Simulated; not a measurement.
**TiPt: single points about a listed cell**

A set of self-consistent runs on TiPt under moves of single atoms, further strains and shifts, swapped elements, to map its energy surface near the listed cell.

Method: DFT PBEsol, scalar-relativistic, plane waves, PAW.

1 further run of the same task is left out (set aside as unsound or not needed).

## (1) The starting structure

It takes space group Pm-3m (No. 221, cubic). The conventional cell has a = 3.192 Å, b = 3.192 Å, c = 3.192 Å, α = 90.00°, β = 90.00°, γ = 90.00°. Around Ti (site symmetry m-3m) lie 8 Pt at 2.76 Å. Around Pt (site symmetry m-3m) lie 8 Ti at 2.76 Å.

Coordinates:

```
CELL_PARAMETERS angstrom
3.19200 0.00000 0.00000
0.00000 3.19200 0.00000
0.00000 0.00000 3.19200
ATOMIC_POSITIONS crystal
Ti 0.50000 0.50000 0.50000
Pt 0.00000 0.00000 0.00000
```

The structure comes from the Crystallography Open Database.

## (2) A change within the space group

Against the listed cell: strain xx, yy, zz, yz, xz, xy = +2.2, +2.2, +2.2, +0.0, +0.0, +0.0 %.

input.yaml reads:

```yaml
crystal:
  lattice:
    - [3.2609472, 0.0, 0.0]
    - [0.0, 3.2609472, 0.0]
    - [0.0, 0.0, 3.2609472]
  atoms:
    - { symbol: Ti, position: [0.5, 0.5, 0.5] }
    - { symbol: Pt, position: [0.0, 0.0, 0.0] }
basis:
  ecutwfc: 420
kpoints:
  mp_grid: { grid: [14, 14, 14] }
hamiltonian:
  xc: pbesol
scf:
  occupations: { method: gaussian, width: 0.1 }
output:
  forces: true
  stress: true
  eigenvalues: true
```

The log of the run:

```text
Warning: RAYON_NUM_THREADS=1 ignored (pool sized by the plan → 1); use --threads N
Engine: dft, aarch64-unknown-linux-gnu
Pseudopotentials: kind: paw
Pseudopotential: Ti, paw, valence charge 12, recommended cutoff 420 eV (normal), Ti.paw
Pseudopotential: Pt, paw, valence charge 18, recommended cutoff 420 eV (normal), Pt.paw
Functional definition: PBEsol
  exchange = pbesol_x
  correlation = pbesol_c
Crystal: 2 atoms, lattice volume = 34.676 Å³
Basis set: ecut = 420 eV, 691 PW (Γ), exchange–correlation on 48×48×48 points (8 copies of the dense FFT grid, shifted against one another)
Bands: 19, of which v1, the nominal top of the filled ones, is band 15 counted from 1 (14 counted from 0)
Symmetry: 48 space group operations
Space group: Pm-3m (ITA 221), of the structure as read, at distance tolerance 3.3e-5 Å
k-points: 120 of 2744
Non-local potential: Ti, projectors of the file, l = 0: 3, l = 1: 2, l = 2: 3, l = 3: 1
Non-local potential: Pt, projectors of the file, l = 0: 3, l = 1: 2, l = 2: 2, l = 3: 1
PAW form: soft (Blöchl's): semilocal exchange-correlation on the pseudo side does not see the compensation charge
PAW frozen core: Ti, regenerated for the run's functional, and the local potential with it (the file was generated under x = pbe(κ = 0.804, μ = 0.2195149727645171), c = pbe(β = 0.06672455060314922))
PAW frozen core: Pt, regenerated for the run's functional, and the local potential with it (the file was generated under x = pbe(κ = 0.804, μ = 0.2195149727645171), c = pbe(β = 0.06672455060314922))
PAW one-centre angular grid: Ti, 590 points (default); XC on 64 Gauss nodes
PAW one-centre angular grid: Pt, 590 points (default); XC on 64 Gauss nodes
Initial density: superposition of atomic densities (neutral atoms: chi_scale 0, normalization atom), corrected by the library's trained network
Initial wavefunctions: pseudopotential atomic-orbital guess
Functional: x = pbesol(κ = 0.804, μ = 0.12345679012345678), c = pbesol(β = 0.046)
SCF iter   1: F=—  HF=-14859.072082 eV  |F-HF|=—  |Δ(HF+E_count)|=         —  Δρ=9.70e-3  dr2=3.12e-2  ethr=1.77e-3  ⟨swp⟩=4.1  Hψ=8863  notcnv=0
preconditioner: auto → none  [metal: Δε(μ)=0.006 eV  Ē_g=4.532 eV  σ=0.100 eV  W_gap=0.04  n_scr=6 (ndim 8)  ℏωp=23.6 eV  f_vac=0.000  D(μ)=3.25/eV (n_scr^D=32)  sad-step TF]
SCF iter   2: F=—  HF=-14859.065528 eV  |F-HF|=—  |Δ(HF+E_count)|=   6.55e-3  Δρ=4.63e-3  dr2=7.71e-3  ethr=1.04e-4  ⟨swp⟩=2.3  Hψ=3919  notcnv=0  defer=5
SCF iter   3: F=—  HF=-14859.063532 eV  |F-HF|=—  |Δ(HF+E_count)|=   2.00e-3  Δρ=3.73e-4  dr2=4.51e-5  ethr=2.57e-5  ⟨swp⟩=2.0  Hψ=3333  notcnv=0  defer=5
SCF iter   4: F=—  HF=-14859.063514 eV  |F-HF|=—  |Δ(HF+E_count)|=   1.76e-5  Δρ=1.36e-4  dr2=5.09e-6  ethr=1.50e-7  ⟨swp⟩=2.0  Hψ=3932  notcnv=0  defer=5
iter 5 did not close the SCF: its close was put off for the readings that it lacked (scf_convergence_deferred on its scf_iter line)
SCF iter   5: F=-14859.063514 eV  HF=-14859.063514 eV  |F-HF|=3.30e-9  |Δ(HF+E_count)|=   7.16e-7  Δρ=1.09e-5  dr2=2.57e-8  ethr=1.70e-8  ⟨swp⟩=2.6  Hψ=3952  notcnv=0  defer=5
SCF iter   6: F=-14859.063514 eV  HF=-14859.063514 eV  |F-HF|=2.69e-10  |Δ(HF+E_count)|=   1.13e-8  Δρ=1.23e-6  dr2=4.07e-10  ethr=8.57e-11  ⟨swp⟩=2.1  Hψ=7388  notcnv=0
SCF 1 converged in 6 iterations: F = -14859.063514 eV  dr2 = 4.07e-10
SCF converged after 6 iterations
Free energy (F): -14859.063514 eV
Harris-Foulkes:  -14859.063514 eV  (|F-HF|=2.69e-10)
Internal energy: -14859.046560 eV  (E = F + TS)
E sigma→0 (E₀):  -14859.055037 eV
Entropy (-TS):   -0.016954 eV (-8.477 meV/atom)
Fermi energy:    16.789853 eV
--- Per-component energies (eV) ---
  E_band       = -374.770818
  E_kinetic    = 904.939624
  E_local      = -2561.585654  (includes V_loc(G=0)·N_el)
  E_nonlocal   = 210.350082
  E_hartree    = 977.268183
  E_xc         = -356.013786
  E_vxc        = -422.513077  (∫ρ·V_xc dr)
  E_paw        = -10337.774941  (= ΣΔE_a)
  E_vpaw       = -460.497773  (= ΣTr[D̂ρ^β])
  E_aug_tail   = 0.000304  (compensation charges beyond the density's cutoff)
  E_ewald      = -3696.656739
  E_core_change = 0.426365  (= ΣΔE_core)
  E_smearing   = -0.016954  (= −TS)
  E_closure    = 0.000000  (closes the sum)
  Σ components = -14859.063514   (vs F -14859.063514, Δ=0.00e0)
--- Forces (eV/Å), atoms counted from 1 ---
  atom   1  Ti     0.00000000    -0.00000000     0.00000000
  atom   2  Pt    -0.00000000    -0.00000000    -0.00000000
  max |Σ_I F_I| component: 5.69e-29 eV/Å
--- Stress (GPa, compression-positive) ---
      -17.762496       0.000000       0.000000
       -0.000000     -17.762496       0.000000
        0.000000       0.000000     -17.762496
  P = ⅓ Tr σ = -17.7625 GPa (-177.625 kbar)
--- Band table (eV; the first three rows and the last of 120) ---
  k-point 0: bands = ["-81.8412", "-40.7299", "-35.9859", "-35.9859", "-35.9859", "-16.9870", "-16.9870", "-16.9870", "8.5670", "11.6934", "11.6934", "14.0322", "14.0322", "14.0322", "17.3498", "17.3498", "18.7760", "18.7760", "18.7760"]
  k-point 1: bands = ["-81.8412", "-40.7296", "-35.9875", "-35.9857", "-35.9857", "-16.9933", "-16.9867", "-16.9867", "8.6578", "11.7284", "11.7486", "14.0127", "14.0127", "14.0532", "17.2882", "17.3705", "18.6364", "18.6364", "18.7419"]
  k-point 2: bands = ["-81.8410", "-40.7285", "-35.9922", "-35.9852", "-35.9852", "-17.0109", "-16.9860", "-16.9860", "8.9238", "11.8303", "11.9071", "13.9586", "13.9586", "14.1137", "17.1122", "17.4188", "18.2941", "18.2941", "18.6449"]
  k-point 119: bands = ["-81.8387", "-40.7006", "-36.0166", "-36.0166", "-36.0166", "-17.0853", "-17.0853", "-17.0853", "12.4167", "12.4167", "12.4167", "15.0220", "15.0220", "15.0220", "15.4291", "15.4291", "18.7694", "18.7694", "20.2485"]
```

Wall time 7.3 s (1 thread of an Arm CPU, shared host); peak memory 0.35 GiB.

## (3) A single atom displaced

Against the listed cell: atom 1 (Ti) moved by 0.15 Å.

input.yaml reads:

```yaml
crystal:
  lattice:
    - [3.192, 0.0, 0.0]
    - [0.0, 3.192, 0.0]
    - [0.0, 0.0, 3.192]
  atoms:
    - { symbol: Ti, position: [0.5402944862, 0.4910557644, 0.4775344612] }
    - { symbol: Pt, position: [0.0, 0.0, 0.0] }
basis:
  ecutwfc: 420
kpoints:
  mp_grid: { grid: [12, 12, 12] }
hamiltonian:
  xc: pbesol
scf:
  occupations: { method: gaussian, width: 0.1 }
output:
  forces: true
  stress: true
  eigenvalues: true
  populations: true
```

The log of the run:

```text
Warning: RAYON_NUM_THREADS=1 ignored (pool sized by the plan → 1); use --threads N
[... 7 set-up lines as earlier in the session ...]
Crystal: 2 atoms, lattice volume = 32.523 Å³
Basis set: ecut = 420 eV, 619 PW (Γ), exchange–correlation on 48×48×48 points (8 copies of the dense FFT grid, shifted against one another)
Bands: 19, of which v1, the nominal top of the filled ones, is band 15 counted from 1 (14 counted from 0)
Symmetry: 1 space group operations
Space group: P1 (ITA 1), of the structure as read, at distance tolerance 3.2e-5 Å
k-points: 868 of 1728 (time reversal used)
[... 10 set-up lines as earlier in the session ...]
SCF iter   1: F=—  HF=-14859.234932 eV  |F-HF|=—  |Δ(HF+E_count)|=         —  Δρ=9.13e-3  dr2=2.39e-2  ethr=1.77e-3  ⟨swp⟩=4.2  Hψ=64389  notcnv=0
preconditioner: auto → none  [metal: Δε(μ)=0.002 eV  Ē_g=4.933 eV  σ=0.100 eV  W_gap=0.01  n_scr=6 (ndim 8)  ℏωp=24.4 eV  f_vac=0.000  D(μ)=2.53/eV (n_scr^D=26)  sad-step TF]
SCF iter   2: F=—  HF=-14859.229630 eV  |F-HF|=—  |Δ(HF+E_count)|=   5.30e-3  Δρ=4.24e-3  dr2=5.33e-3  ethr=7.96e-5  ⟨swp⟩=2.5  Hψ=31757  notcnv=0  defer=2
SCF iter   3: F=—  HF=-14859.228079 eV  |F-HF|=—  |Δ(HF+E_count)|=   1.55e-3  Δρ=3.43e-4  dr2=2.53e-5  ethr=1.78e-5  ⟨swp⟩=2.2  Hψ=24749  notcnv=0  defer=2
SCF iter   4: F=—  HF=-14859.228081 eV  |F-HF|=—  |Δ(HF+E_count)|=   1.48e-6  Δρ=1.15e-4  dr2=5.34e-6  ethr=8.43e-8  ⟨swp⟩=2.1  Hψ=28284  notcnv=0  defer=2
SCF iter   5: F=—  HF=-14859.228079 eV  |F-HF|=—  |Δ(HF+E_count)|=   1.32e-6  Δρ=2.90e-5  dr2=3.18e-7  ethr=1.78e-8  ⟨swp⟩=2.3  Hψ=25371  notcnv=0  defer=2
SCF iter   6: F=-14859.228079 eV  HF=-14859.228079 eV  |F-HF|=6.71e-10  |Δ(HF+E_count)|=   3.49e-8  Δρ=5.84e-6  dr2=7.60e-9  ethr=3.33e-10  ⟨swp⟩=5.0  Hψ=70823  notcnv=0
SCF 1 converged in 6 iterations: F = -14859.228079 eV  dr2 = 7.60e-9
SCF converged after 6 iterations
Free energy (F): -14859.228079 eV
Harris-Foulkes:  -14859.228079 eV  (|F-HF|=6.71e-10)
Internal energy: -14859.214879 eV  (E = F + TS)
E sigma→0 (E₀):  -14859.221479 eV
Entropy (-TS):   -0.013200 eV (-6.600 meV/atom)
Fermi energy:    18.203986 eV
--- Per-component energies (eV) ---
  E_band       = -336.761551
  E_kinetic    = 909.038109
  E_local      = -2452.101283  (includes V_loc(G=0)·N_el)
  E_nonlocal   = 210.299523
  E_hartree    = 940.972105
  E_xc         = -357.620961
  E_vxc        = -424.651883  (∫ρ·V_xc dr)
  E_paw        = -10338.231728  (= ΣΔE_a)
  E_vpaw       = -461.289581  (= ΣTr[D̂ρ^β])
  E_aug_tail   = 0.000301  (compensation charges beyond the density's cutoff)
  E_ewald      = -3771.997311
  E_core_change = 0.426365  (= ΣΔE_core)
  E_smearing   = -0.013200  (= −TS)
  E_closure    = 0.000000  (closes the sum)
  Σ components = -14859.228079   (vs F -14859.228079, Δ=0.00e0)
--- Forces (eV/Å), atoms counted from 1 ---
  atom   1  Ti    -0.29846118     0.06744696     0.16971125
  atom   2  Pt     0.29851772    -0.06745934    -0.16974238
  max |Σ_I F_I| component: 5.65e-5 eV/Å
--- Stress (GPa, compression-positive) ---
       -7.790247      -0.153771      -0.386420
       -0.153771      -7.925810       0.088063
       -0.386420       0.088063      -7.851542
  P = ⅓ Tr σ = -7.8559 GPa (-78.559 kbar)
--- Band table (eV; the first three rows and the last of 868) ---
  k-point 0: bands = ["-80.6425", "-39.1628", "-34.8014", "-34.7973", "-34.7842", "-15.4297", "-15.4270", "-15.4216", "9.5663", "12.5949", "12.6469", "15.1637", "15.2525", "15.2535", "18.7321", "18.8429", "20.3602", "20.3652", "20.4648"]
  k-point 1: bands = ["-80.6424", "-39.1622", "-34.8022", "-34.7985", "-34.7843", "-15.4388", "-15.4276", "-15.4221", "9.6974", "12.6602", "12.7141", "15.1431", "15.2215", "15.2726", "18.6525", "18.8479", "20.1960", "20.2141", "20.3565"]
  k-point 2: bands = ["-80.6422", "-39.1606", "-34.8083", "-34.7988", "-34.7842", "-15.4685", "-15.4266", "-15.4212", "10.0773", "12.8099", "12.9429", "15.0725", "15.1366", "15.3431", "18.3835", "18.8986", "19.7455", "19.7970", "20.2198"]
  k-point 867: bands = ["-80.6388", "-39.1225", "-34.8422", "-34.8380", "-34.8249", "-15.5569", "-15.5543", "-15.5486", "13.4922", "13.4993", "13.5046", "16.2539", "16.2724", "16.2792", "16.7509", "16.7625", "20.4033", "20.4062", "21.9996"]
--- Löwdin populations: 2 sites ---
  site symbol       q [e]
     0     Ti     11.7084
     1     Pt     17.9759
  spilling = 0.010523 (of n_electrons = 30.000000)
```

Wall time 1.7 min (1 thread of an Arm CPU, shared host); peak memory 0.76 GiB.

Site by site:

| atom | Löwdin electrons |
| --- | --- |
| Ti1 | 11.71 |
| Pt2 | 17.98 |

The Löwdin counts miss 0.32 of the 30 electrons, which the atomic orbitals do not span, so they are no charges.

Sizes of the forces (eV/Å): Ti1 0.35, Pt2 0.35.

[end of part 1 of 2]
